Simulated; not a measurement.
Set up this calculation, as the native input.

```
Task                : single point
Functional          : PBEsol
Potentials or basis : built-in PAW
Cutoff              : 420 eV (not typed: the program's choice for these potentials)
k mesh              : 11 × 11 × 11
Occupations         : fermi-dirac, width 0.05 eV
Spin                : no spin polarisation
```

Crystal: NbPd2.

```
Pd Nb
1.0
    -1.41761    1.97229    4.22047
     1.41761   -1.97229    4.22047
     1.41761    1.97229   -4.22047
Pd Nb
2 1
Direct
  0.33325 0.32133 0.98574
  0.67335 0.65913 0.00521
  0.99844 0.99301 0.99051
```

The cell comes from a database or a generator and needn't be the stable form of this composition.

The cell isn't the ideal one: atoms moved at random, drawn with an rms of 0.05 Å.

One way to write it, as run:

input.yaml

```yaml
crystal:
  lattice:
    - [-1.417614195, 1.972290155, 4.22046575]
    - [1.417614195, -1.972290155, 4.22046575]
    - [1.417614195, 1.972290155, -4.22046575]
  atoms:
    - { symbol: Pd, position: [0.333252, 0.321325, -0.014256] }
    - { symbol: Pd, position: [0.673353, 0.659127, 0.005208] }
    - { symbol: Nb, position: [-0.001562, -0.00699, -0.009488] }
hamiltonian:
  xc: pbesol
  pseudopotentials: { kind: paw }
kpoints:
  mp_grid: { grid: [11, 11, 11] }
scf:
  occupations: { method: fermi_dirac, width: 0.05 }
output:
  forces: true
  stress: true
  eigenvalues: true
```

Potentials or basis: built-in PAW.

Launch:

```bash
$ dft run input.yaml --threads 2 --pin off --max-ram 5632MiB --backend cpu --events-out ev --progress --plain --runs-dir out
```

Results of the run:

```json
{
  "Pressure": "-6.0 GPa",
  "Largest force": "0.415 eV/Å",
  "Band gap on the k mesh": "none (metal or under the smearing width)"
}
```

Caveat: the PAW data sets come from PBE, with cores solved anew for the run's functional, which leaves a small shift of forces and pressure.

Run time: 28 s on 2 threads of Arm Neoverse V2 (shared host), peak memory 0.97 GiB.
